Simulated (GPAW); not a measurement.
The system is RbAu.

```
Au Rb
1.0
     4.09800    0.00000    0.00000
     0.00000    4.09800    0.00000
     0.00000    0.00000    4.09800
Au Rb
1 1
Direct
  0.00000 0.00000 0.00000
  0.50000 0.50000 0.50000
```

```yaml
Program: GPAW 26.7.0
Task: relaxation of cell and atoms
Functional: PBEsol
Dispersion: D4
Potentials_or_basis: PAW data sets generated in the run's folder for this functional
Cutoff: 600 eV
Basis: pw
k_mesh: 7 × 7 × 7
Occupations: fermi-dirac, width 0.05 eV
Spin: no spin polarisation
```

At the start: pressure -1.3 GPa; volume 34.41 Å³/atom.

Problem. How do energy, volume and symmetry change on relaxing?

Solution. Over 4 steps the energy falls by 13.1 meV/atom and the volume is 31.49 Å³/atom (-8.5 %); space group Pm-3m (No. 221, to 0.05 Å).

Step by step:
| step | energy change (eV) | largest force (eV/Å) | pressure (GPa) | volume (Å³) |
| --- | --- | --- | --- | --- |
| 1 | 0.0000 | 0.0000 | -1.33 | 68.82 |
| 2 | -0.0033 | 0.0000 | -1.26 | 68.40 |
| 3 | -0.0252 | 0.0000 | 0.27 | 61.99 |
| 4 | -0.0261 | 0.0000 | -0.04 | 62.98 |

Final structure:
```
CELL_PARAMETERS angstrom
3.97861 0.00000 0.00000
0.00000 3.97861 0.00000
0.00000 0.00000 3.97861
ATOMIC_POSITIONS crystal
Au 0.00000 0.00000 0.00000
Rb 0.50000 0.50000 0.50000
```

Caveat: with these Cu and Au data sets, volumes or pressures lay over 1.5 % or 2 GPa off other programs in two to four cells of ten; the real-space grid changes only in steps as the cell moves.

Cost: the PBEsol+D4 cell relaxation behind this (2 atoms in its input) needed 62 s (wall time) on one thread of Arm Neoverse V1. The host was shared with other jobs, which can slow a run.
